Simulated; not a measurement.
# SrCl2: the effect of functional

Crystal: SrCl2.

```
Sr Cl
1.0
     0.00000    3.46494    3.46494
     3.46494    0.00000    3.46494
     3.46494    3.46494    0.00000
Sr Cl
1 2
Direct
  0.00000 0.00000 0.00000
  0.75000 0.75000 0.75000
  0.25000 0.25000 0.25000
```

The cell isn't the ideal one: volume scaled by 0.98.

Alike in all runs:

| Quantity | Value |
| --- | --- |
| Program | unnamed code |
| Task | single point |
| Potentials or basis | all-electron LAPW, scalar-relativistic |
| Basis error allowed | 0.002 eV/atom |
| k mesh | 7 × 7 × 7 |
| Occupations | fermi-dirac, width 0.05 eV |
| Spin | no spin polarisation |

Task: One run gave: gap on the mesh 5.25 eV; pressure -0.4 GPa. Which functional did it use?
A. PBEsol
B. LDA
C. r2SCAN

Result: A.

```tsv
functional	cutoff	gap on the mesh (eV)	pressure (GPa)
LDA	145 eV (chosen from the basis error)	4.99	-2.2
PBEsol	145 eV (chosen from the basis error)	5.25	-0.4
r2SCAN	146 eV (chosen from the basis error)	6.08	1.1
```

Caveats: an odd mesh through Γ misses points on the zone boundary, where band edges often lie.

Wall time of the runs with 3 atoms in the input: LDA single point, 2.8 s; PBEsol single point, 3.2 s; r2SCAN single point, 3.8 s. They ran on 2 threads of Intel Xeon Platinum 8259CL (Skylake/Cascade Lake). Each time covers all that its run computed. The hosts were shared, so the times are rough. The program was a development build.
